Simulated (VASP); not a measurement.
# ZrS3 (P1) in VASP: a series of runs, part 2 of 2

VASP 6.6.1.

## (3) Single point, r2SCAN (supercell [2, 2, 3], atoms moved at random, drawn with an rms of 0.05 Å)

INCAR

```
SYSTEM = ZrS3
PREC = Accurate
ENCUT = 520
EDIFF = 1E-5
ISMEAR = 0
SIGMA = 0.05
LREAL = Auto
LASPH = .TRUE.
NELM = 100
ALGO = Normal
ISIF = 2
LWAVE = .FALSE.
LCHARG = .FALSE.
METAGGA = R2SCAN
LMIXTAU = .TRUE.
NSIM = 16
LUSENCCL = .FALSE.
```

KPOINTS

```
regular mesh
0
G
  1 1 1
  0 0 0
```

POSCAR

```
ZrS3
1.0
   10.3569685468      0.0000000000      0.0000000000
    0.0000000000      7.3032493200      0.0000000000
   -3.5646529764      0.0000000000     27.3624485910
Zr S
24 72
Direct
    0.3587460000      0.1283750000      0.1164330000
    0.3540140000      0.1287190000      0.4498940000
    0.3562030000      0.1273870000      0.7831370000
    0.3586790000      0.6251170000      0.1166710000
    0.3553060000      0.6243310000      0.4488760000
    0.3592450000      0.6251630000      0.7824170000
    0.8553590000      0.1239440000      0.1160800000
    0.8572020000      0.1303160000      0.4505080000
    0.8497020000      0.1172400000      0.7825460000
    0.8564800000      0.6258780000      0.1163090000
    0.8636130000      0.6204320000      0.4489900000
    0.8637880000      0.6276570000      0.7834650000
    0.1409540000      0.3682300000      0.2174460000
    0.1424370000      0.3699580000      0.5498460000
    0.1421330000      0.3711190000      0.8838210000
    0.1424650000      0.8751460000      0.2167070000
    0.1442200000      0.8786610000      0.5509470000
    0.1398200000      0.8780050000      0.8833790000
    0.6452710000      0.3705970000      0.2182650000
    0.6422030000      0.3698700000      0.5502510000
    0.6421650000      0.3761210000      0.8828520000
    0.6389950000      0.8758200000      0.2167510000
    0.6424390000      0.8781200000      0.5487880000
    0.6430040000      0.8800310000      0.8836030000
    0.2360550000      0.3780900000      0.0590070000
    0.2403440000      0.3735820000      0.3904380000
    0.2382820000      0.3731690000      0.7262460000
    0.2384180000      0.8683010000      0.0574190000
    0.2406260000      0.8777920000      0.3913610000
    0.2384820000      0.8768300000      0.7259090000
    0.7408100000      0.3760540000      0.0586250000
    0.7367090000      0.3793370000      0.3895950000
    0.7373680000      0.3751360000      0.7238330000
    0.7395970000      0.8723250000      0.0596750000
    0.7384040000      0.8777490000      0.3933990000
    0.7388460000      0.8714030000      0.7237360000
    0.2665110000      0.1245430000      0.2738490000
    0.2624320000      0.1242140000      0.6088720000
    0.2615210000      0.1250560000      0.9404870000
    0.2633040000      0.6207530000      0.2753340000
    0.2651760000      0.6187370000      0.6052340000
    0.2631010000      0.6354660000      0.9401730000
    0.7577520000      0.1274190000      0.2736820000
    0.7604270000      0.1235700000      0.6085210000
    0.7604520000      0.1261410000      0.9410770000
    0.7588870000      0.6236860000      0.2735620000
    0.7612990000      0.6203830000      0.6067390000
    0.7658920000      0.6247820000      0.9412120000
    0.3824640000      0.3732710000      0.1840140000
    0.3818620000      0.3761600000      0.5163270000
    0.3830840000      0.3725750000      0.8497730000
    0.3790740000      0.8733960000      0.1860490000
    0.3768560000      0.8756580000      0.5152540000
    0.3809740000      0.8786950000      0.8506720000
    0.8795090000      0.3759510000      0.1850320000
    0.8830690000      0.3831020000      0.5178270000
    0.8793250000      0.3744830000      0.8508520000
    0.8814490000      0.8748770000      0.1844550000
    0.8760120000      0.8784080000      0.5169680000
    0.8781670000      0.8776200000      0.8523760000
    0.1200080000      0.1256620000      0.1480470000
    0.1268200000      0.1286160000      0.4811530000
    0.1160870000      0.1253570000      0.8140310000
    0.1198830000      0.6231140000      0.1504130000
    0.1217350000      0.6138630000      0.4824480000
    0.1143100000      0.6295580000      0.8159200000
    0.6212100000      0.1206250000      0.1510730000
    0.6249240000      0.1206260000      0.4828110000
    0.6165040000      0.1249030000      0.8143480000
    0.6242280000      0.6210190000      0.1487440000
    0.6202940000      0.6223400000      0.4821400000
    0.6168570000      0.6244520000      0.8144520000
    0.0614730000      0.1241500000      0.2743320000
    0.0633160000      0.1237960000      0.6088570000
    0.0616810000      0.1244390000      0.9406360000
    0.0615380000      0.6198060000      0.2752670000
    0.0596940000      0.6219360000      0.6084250000
    0.0632720000      0.6233560000      0.9391510000
    0.5635530000      0.1260660000      0.2731500000
    0.5646740000      0.1221200000      0.6067970000
    0.5632220000      0.1242670000      0.9415870000
    0.5579890000      0.6324440000      0.2740370000
    0.5582740000      0.6275420000      0.6076420000
    0.5637860000      0.6236050000      0.9412990000
    0.4381000000      0.3719330000      0.0593790000
    0.4358000000      0.3714280000      0.3920530000
    0.4380960000      0.3740590000      0.7243560000
    0.4385380000      0.8677690000      0.0575050000
    0.4372570000      0.8694090000      0.3919990000
    0.4366280000      0.8786920000      0.7242990000
    0.9343920000      0.3763690000      0.0559410000
    0.9458360000      0.3721300000      0.3911680000
    0.9389550000      0.3748360000      0.7233510000
    0.9387780000      0.8785140000      0.0581420000
    0.9359740000      0.8769960000      0.3909720000
    0.9381470000      0.8758190000      0.7245620000
```

Potentials or basis: VASP PAW PBE potentials, release 64 (Zr_sv, S).

Started as:

```bash
> cat potpaw_PBE.64/Zr_sv/POTCAR potpaw_PBE.64/S/POTCAR > POTCAR
> mpirun -np 1 vasp_gam > vasp.out
```

Run time: 4.1 min. Hardware: 1 × NVIDIA H100 80GB with 1 thread of AMD EPYC 7R13 (Zen 3), shared host; peak memory 3.9 GiB.

These settings aren't checked as converged: the numbers below hold their error.

What came out:

```
Free energy            : -1249.1316 eV
Pressure               : 1.0 GPa
Largest force          : 1.865 eV/Å
Band gap on the k mesh : 1.48 eV
```

Caveat: the k mesh is coarse (spacing up to 0.86 Å⁻¹), so the values aren't converged; the PAW data sets were made with another functional, which shifts forces and pressure a little; an odd mesh through Γ misses points on the zone boundary, where band edges often lie.

## (4) Single point, PBE (supercell [2, 2, 2], atoms moved at random, drawn with an rms of 0.05 Å)

INCAR

```
PREC     = Accurate       # precision mode
ENCUT    = 520            # plane-wave cutoff, eV
EDIFF    = 1E-5           # SCF threshold, eV
ISMEAR   = 0              # smearing method
SIGMA    = 0.05           # smearing width, eV
LREAL    = Auto         
LASPH    = True           # aspherical terms in the spheres
NELM     = 100            # most SCF steps
ALGO     = Fast           # electronic algorithm
ISIF     = 2              # what is computed and relaxed
LWAVE    = False          # write WAVECAR
LCHARG   = False          # write CHGCAR
GGA      = PE             # functional
NSIM     = 16           
LUSENCCL = False
```

KPOINTS

```
Automatic mesh
0
Gamma
  2 2 2
```

POSCAR

```
ZrS3
1.0
   10.3569685468      0.0000000000      0.0000000000
    0.0000000000      7.3032493200      0.0000000000
   -2.3764353176      0.0000000000     18.2416323940
Zr S
16 48
Direct
    0.3587460000      0.1283750000      0.1746500000
    0.3540140000      0.1287190000      0.6748410000
    0.3562030000      0.6273870000      0.1747060000
    0.3586790000      0.6251170000      0.6750060000
    0.8553060000      0.1243310000      0.1733140000
    0.8592450000      0.1251630000      0.6736260000
    0.8553590000      0.6239440000      0.1741200000
    0.8572020000      0.6303160000      0.6757620000
    0.1344600000      0.3672400000      0.3256060000
    0.1412380000      0.3758780000      0.8262510000
    0.1483710000      0.8704320000      0.3252720000
    0.1485470000      0.8776570000      0.8269840000
    0.6409540000      0.3682300000      0.3261690000
    0.6424370000      0.3699580000      0.8247700000
    0.6421330000      0.8711190000      0.3257320000
    0.6424650000      0.8751460000      0.8250610000
    0.2401490000      0.3786610000      0.0886210000
    0.2357490000      0.3780050000      0.5872690000
    0.2411990000      0.8705970000      0.0895980000
    0.2381310000      0.8698700000      0.5875770000
    0.7380940000      0.3761210000      0.0864780000
    0.7349240000      0.3758200000      0.5873260000
    0.7383680000      0.8781200000      0.0853820000
    0.7389320000      0.8800310000      0.5876040000
    0.2594390000      0.1280900000      0.4123230000
    0.2637280000      0.1235820000      0.9094690000
    0.2616660000      0.6231690000      0.4131810000
    0.2618020000      0.6183010000      0.9099410000
    0.7640110000      0.1277920000      0.4108530000
    0.7618660000      0.1268300000      0.9126770000
    0.7641950000      0.6260540000      0.4117500000
    0.7600930000      0.6293370000      0.9082050000
    0.3801290000      0.3751360000      0.2740530000
    0.3823580000      0.3723250000      0.7778150000
    0.3811640000      0.8777490000      0.2784010000
    0.3816060000      0.8714030000      0.7739060000
    0.8858870000      0.3745430000      0.2752640000
    0.8818080000      0.3742140000      0.7777980000
    0.8808970000      0.8750560000      0.2752220000
    0.8826800000      0.8707530000      0.7774920000
    0.1224150000      0.1187370000      0.2195470000
    0.1203410000      0.1354660000      0.7219570000
    0.1149920000      0.6274190000      0.2222200000
    0.1176670000      0.6235700000      0.7244780000
    0.6176910000      0.1261410000      0.2233130000
    0.6161260000      0.1236860000      0.7220400000
    0.6185380000      0.6203830000      0.2218060000
    0.6231320000      0.6247820000      0.7235140000
    0.0642630000      0.1232710000      0.4116710000
    0.0636620000      0.1261600000      0.9101410000
    0.0648830000      0.6225750000      0.4103100000
    0.0608740000      0.6233960000      0.9147230000
    0.5586560000      0.1256580000      0.4085310000
    0.5627740000      0.1286950000      0.9116580000
    0.5613090000      0.6259510000      0.4131990000
    0.5648690000      0.6331020000      0.9123910000
    0.4353890000      0.3744830000      0.0878340000
    0.4375130000      0.3748770000      0.5882390000
    0.4320760000      0.8784080000      0.0870080000
    0.4342310000      0.8776200000      0.5901190000
    0.9382090000      0.3756620000      0.0864200000
    0.9450200000      0.3786160000      0.5860790000
    0.9342870000      0.8753570000      0.0853960000
    0.9380830000      0.8731140000      0.5899700000
```

Potentials or basis: VASP PAW PBE potentials, release 64 (Zr_sv, S).

Started as:

```bash
> cat potpaw_PBE.64/Zr_sv/POTCAR potpaw_PBE.64/S/POTCAR > POTCAR
> mpirun -np 1 vasp_std > vasp.out
```

OUTCAR:

```text
PREC = Accurate
   ENCUT = 520
   EDIFF = 1E-5
   ISMEAR = 0
   LREAL = Auto
   LASPH = True
   NELM = 100
   ISIF = 2
   GGA = PE

 ion  position               nearest neighbor table
   1  0.359  0.128  0.175-  33 2.56  57 2.60  59 2.61  17 2.62  35 2.63  19 2.64  41 2.68  45 2.72
                             3 3.64   3 3.66
   2  0.354  0.129  0.675-  34 2.59  36 2.61  60 2.61  58 2.62  18 2.63  20 2.66  42 2.67  46 2.74
                             4 3.63   4 3.68
   3  0.356  0.627  0.175-  19 2.56  33 2.58  17 2.60  59 2.63  35 2.63  57 2.64  47 2.74  43 2.75
                             1 3.64   1 3.66
   4  0.359  0.625  0.675-  36 2.55  60 2.60  20 2.61  58 2.63  34 2.63  18 2.64  44 2.77  48 2.77
                             2 3.63   2 3.68
   5  0.855  0.124  0.173-  39 2.60  37 2.61  23 2.61  21 2.63  63 2.63  61 2.65  45 2.74  41 2.79
                             7 3.65   7 3.65
   6  0.859  0.125  0.674-  64 2.60  24 2.60  38 2.63  22 2.65  40 2.65  62 2.68  42 2.74  46 2.78
                             8 3.61   8 3.69
   7  0.855  0.624  0.174-  37 2.59  39 2.60  21 2.62  61 2.64  63 2.65  23 2.66  47 2.71  43 2.72
                             5 3.65   5 3.65
[... 374 lines left out ...]
      3     -43.9033      2.00000
      4     -43.8837      2.00000
      5     -43.8671      2.00000
      6     -43.8671      2.00000
[... 2029 lines left out ...]
    251       7.3878      0.00000
    252       7.4031      0.00000
 [bands above 252 left out]

------------------------ aborting loop because EDIFF is reached ----------------------------------------

  FORCE on cell =-STRESS in cart. coord.  units (eV):
  Direction    XX          YY          ZZ          XY          YZ          ZX
  --------------------------------------------------------------------------------------
  -------------------------------------------------------------------------------------
  Total       12.1036907      5.6331350      5.5883827      0.3413177     -0.5421245      0.5121063
  in kB       14.0545167      6.5410619      6.4890966      0.3963299     -0.6295020      0.5946456
  external PRESSURE =       9.0282251 kB  Pullay stress =       0.0000000 kB

 VOLUME and BASIS-vectors are now :
 -----------------------------------------------------------------------------
  energy-cutoff  :      520.00
  volume of cell :     1379.79
      direct lattice vectors                 reciprocal lattice vectors
    10.356968547  0.000000000  0.000000000     0.096553349 -0.000000000  0.012578523
     0.000000000  7.303249320  0.000000000     0.000000000  0.136925354 -0.000000000
    -2.376435318  0.000000000 18.241632394     0.000000000  0.000000000  0.054819655

 POSITION                                       TOTAL-FORCE (eV/Angst)
 -----------------------------------------------------------------------------------
      3.30048      0.93755      3.18590        -0.140660     -0.272745     -0.174423
      2.06280      0.94007     12.31020         0.140571     -0.080755     -0.325911
      3.27401      4.58196      3.18692         0.282568     -0.126452      0.084148
      2.11072      4.56539     12.31321        -0.118831     -0.240476     -0.187844
      8.44651      0.90802      3.16153         0.381060     -0.048707     -0.224139
      7.29834      0.91410     12.28804        -0.025298      0.501501     -0.002410
[... 56 lines left out ...]
      9.47344      6.39295      1.55776         0.574883     -0.041383      0.226549
      8.31367      6.37657     10.76202         0.327422      0.074197     -0.108337
 -----------------------------------------------------------------------------------
    total drift:                               -0.016167      0.011095      0.015666

  FREE ENERGIE OF THE ION-ELECTRON SYSTEM (eV)
  ---------------------------------------------------
  free  energy   TOTEN  =      -411.9183660361 eV

  energy  without entropy=     -411.9183660361  energy(sigma->0) =     -411.91836604
```

Run time: 2.9 min. Hardware: 1 × NVIDIA H100 80GB with 1 thread of AMD EPYC 7R13 (Zen 3), shared host; peak memory 4.5 GiB.

Results:

```
Free energy            : -411.9184 eV
Pressure               : 0.9 GPa
Largest force          : 1.732 eV/Å
Band gap on the k mesh : 1.09 eV
```

Forces in eV/Å, atoms in the order of the input:
```
Zr  -0.141 -0.273 -0.174
Zr   0.141 -0.081 -0.326
Zr   0.283 -0.126  0.084
Zr  -0.119 -0.240 -0.188
Zr   0.381 -0.049 -0.224
Zr  -0.025  0.502 -0.002
Zr   0.203  0.221 -0.418
Zr   0.146 -0.704 -0.415
Zr   1.167  0.478 -0.536
Zr  -0.036  0.052 -0.230
Zr  -0.561  0.210 -0.147
Zr  -0.684 -0.485 -0.520
Zr   0.199  0.816 -0.307
Zr   0.014  0.498  0.083
Zr   0.117  0.009 -0.166
Zr   0.005  0.190 -0.131
S   -0.867 -0.105 -0.043
S    0.236 -0.054  0.141
S   -1.713  0.234 -0.100
S   -0.702  0.102  0.095
S   -0.056 -0.013  0.093
S    1.331  0.047  0.257
S   -0.747 -0.113  0.173
S   -0.196 -0.106  0.072
S    0.939 -0.019 -0.030
S    0.184  0.146  0.311
S    0.579 -0.208 -0.226
S   -0.060  0.227  0.245
S   -0.651 -0.222  0.013
S    0.185 -0.091 -0.137
S   -0.502 -0.112 -0.132
S    0.738 -0.260  0.169
S   -0.169  0.058  0.553
S   -0.035  0.131 -0.073
S    0.220 -0.165 -0.234
S   -0.054  0.188  0.533
S   -0.666 -0.108  0.121
S   -0.055 -0.110 -0.212
S    0.005  0.029  0.123
S    0.068  0.399  0.020
S   -0.459  0.189  0.531
S   -0.175 -0.492  0.231
S    0.257 -0.190  0.161
S    0.163  0.243 -0.043
S    0.157 -0.140 -0.084
S    0.251  0.085  0.049
S   -0.086  0.160  0.279
S   -0.393  0.014 -0.054
S   -1.036 -0.366  0.027
S   -0.090 -0.125  0.175
S   -0.846  0.124  0.107
S    0.524  0.227 -0.244
S    0.511 -0.208  0.286
S   -0.263 -0.102  0.009
S    0.513 -0.109 -0.179
S   -0.598 -0.258 -0.063
S    0.845  0.158 -0.020
S   -0.152  0.012  0.076
S    1.697 -0.058  0.016
S    0.843  0.025 -0.094
S   -0.119 -0.046  0.200
S   -1.546 -0.066  0.401
S    0.575 -0.041  0.227
S    0.327  0.074 -0.108
```

Caveat: the k mesh is coarse (spacing up to 0.43 Å⁻¹), so the values aren't converged; forces of over 1 eV/Å show positions far from the minimum, so gaps and moduli don't describe the material at rest.
